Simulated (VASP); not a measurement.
Runs of VASP 6.6.1 on ScS. It takes space group Fm-3m (No. 225, cubic). Conventional cell: a = 5.166 Å, b = 5.166 Å, c = 5.166 Å, α = 90.00°, β = 90.00°, γ = 90.00°. Around Sc (site symmetry m-3m) lie 6 S at 2.58 Å. Around S (site symmetry m-3m) lie 6 Sc at 2.58 Å. 

| task | level | cell | cutoff (eV) | gap on the mesh (eV) | pressure (GPa) | relaxed volume (Å³/atom) |
| --- | --- | --- | --- | --- | --- | --- |
| band structure | BLYP | as given | 520 | - | (a) | - |
| relaxation of cell and atoms | PW91 | relaxed | 600 | none | 0.0 | 17.80 |
| relaxation of cell and atoms | BLYP | relaxed | 600 | none | 0.0 | 18.70 |
| band structure | PW91 | as given | 520 | - | 3.4 | - |

Alike in all rows: potentials or basis VASP PAW PBE potentials, release 64 (Sc_sv, S); no spin polarisation; k mesh 9 × 9 × 9; smearing fermi-dirac 0.05 eV.

Problem. Fill in the values left out.

Solution. (a) 8.5.

Caveats: the PAW data sets were made with another functional, which shifts forces and pressure a little.

A gap of «none» marks a metal or a gap under the smearing width.

Wall time of the runs with 2 atoms in the input: PW91 cell relaxation, 22 s; PW91 band structure, 30 s; BLYP band structure, 33 s; BLYP cell relaxation, 39 s. They ran on one MPI rank of Intel Xeon 6975P-C (Granite Rapids). The times give a sense of scale, and aren't a controlled comparison. The hosts were shared with other jobs.
